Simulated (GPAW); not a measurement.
The system is AgBr.

```
CELL_PARAMETERS angstrom
0.00000 2.87015 2.87015
2.87015 0.00000 2.87015
2.87015 2.87015 0.00000
ATOMIC_POSITIONS crystal
Ag 0.00000 0.00000 0.00000
Br 0.50000 0.50000 0.50000
```

```yaml
Program: GPAW 26.7.0
Task: relaxation of cell and atoms
Functional: BLYP
Dispersion: D4
Potentials_or_basis: PAW data sets generated in the run's folder for this functional
Cutoff: 600 eV
Basis: pw
k_mesh: 8 × 8 × 8
Occupations: fermi-dirac, width 0.05 eV
Spin: no spin polarisation
```

At the start: pressure 1.4 GPa; volume 23.64 Å³/atom.

Question: How do energy, volume and symmetry change on relaxing?

Answer: Over 3 steps the energy falls by 3.1 meV/atom and the volume is 24.31 Å³/atom (+2.8 %); space group Fm-3m (No. 225, to 0.05 Å).

Step by step:
| step | energy change (eV) | largest force (eV/Å) | pressure (GPa) | volume (Å³) |
| --- | --- | --- | --- | --- |
| 1 | 0.0000 | 0.0000 | 1.42 | 47.29 |
| 2 | -0.0018 | 0.0000 | 1.18 | 47.50 |
| 3 | -0.0062 | 0.0000 | 0.05 | 48.62 |

Final structure:
```
Ag Br
1.0
     0.00000    2.89678    2.89678
     2.89678    0.00000    2.89678
     2.89678    2.89678    0.00000
Ag Br
1 1
Direct
  0.00000 0.00000 0.00000
  0.50000 0.50000 0.50000
```

Caveat: the real-space grid changes only in steps as the cell moves.

The BLYP+D4 cell relaxation behind this (2 atoms in its input) took 1.7 min on one thread of Arm Neoverse V1. The host was shared, so the time is rough.
